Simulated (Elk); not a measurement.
GaAs:

```xyz
2
Lattice="0.0000 2.8268 2.8268 2.8268 0.0000 2.8268 2.8268 2.8268 0.0000" Properties=species:S:1:pos:R:3 pbc="T T T"
As    4.2403    4.2403    4.2403
Ga    0.0000    0.0000    0.0000
```

Base run:

* Program: Elk 11.2.3 (patched build)
* Functional: TB-mBJ
* Potentials or basis: APW+lo
* rgkmax: 8
* k mesh: 8 × 8 × 8
* Occupations: fermi-dirac, width 0.05 eV
* Spin: no spin polarisation

Its results: band gap on the k mesh 1.70 eV, direct.

Question: After a change of settings the same cell gave: band gap on the k mesh 0.51 eV, direct. Which change was it?
A. functional from TB-mBJ to PBE; tasks from [0, 21] to [0]
B. muffin-tin radii from Ga 2.16, As 2.16 bohr to As 2.16, Ga 2.16 bohr
C. functional from TB-mBJ to LDA; muffin-tin radii from Ga 2.16, As 2.16 bohr to Ga 2.21, As 2.21 bohr

Answer: A.

Caveats: this is a model potential without an energy functional, so only levels have meaning (some runs).

Not every run made on this cell is shown here.

Cost: 5 timed runs behind this (inputs of 2 atoms) took 13 s to 2 min of wall time each (median 17 s), on 2 to 4 threads of various Arm Neoverse and Intel Xeon processors. The hosts were shared with other jobs, which can slow a run.
